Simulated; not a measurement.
Runs of the program on LaAg. It takes space group Pm-3m (No. 221, cubic). The conventional cell has a = 3.760 Å, b = 3.760 Å, c = 3.760 Å, α = 90.00°, β = 90.00°, γ = 90.00°. La (site symmetry m-3m) has 8 Ag at 3.26 Å as nearest neighbours. Ag (site symmetry m-3m) is surrounded by 8 La at 3.26 Å.

```csv
level,cutoff (eV),gap on the mesh (eV),pressure (GPa),relaxed volume (Å³/atom)
revPBE,420,none,0.0,28.93
RPBE,420,none,0.0,29.27
BLYP,420,none,0.0,29.90
LDA,420,none,0.0,(b)
PBEsol,420,none,0.0,26.40
r2SCAN,500,none,0.0,(a)
```

Alike in all rows: task relaxation of cell and atoms; potentials or basis built-in PAW; no spin polarisation; cell relaxed; k mesh 7 × 7 × 7; smearing fermi-dirac 0.05 eV.

Question: Fill in the values left out.

Answer: (a) 27.78; (b) 25.44.

Caveats: the plane-wave basis is chosen anew once the cell has moved, so the energies of steps on either side of that aren't comparable; the PAW data sets come from PBE, with cores solved anew for the run's functional, which leaves a small shift of forces and pressure; the magnetic or orbital state may not be the lowest (some runs).

A k mesh can miss the band edges, and the runs leave out spin-orbit coupling on Ag, La.

A gap of «none» marks a metal or a gap under the smearing width.

Runs at the PBE level aren't shown here.

Wall-clock times with 2 atoms in the input: PBEsol cell relaxation, 2.8 s; LDA cell relaxation, 3.6 s; revPBE cell relaxation, 3.6 s; RPBE cell relaxation, 3.7 s; BLYP cell relaxation, 3.9 s; r2SCAN cell relaxation, 8.5 s. They ran on 2 threads of Arm Neoverse V2. Each time covers all that its run computed. The hosts were shared with other jobs. The program was a development build.
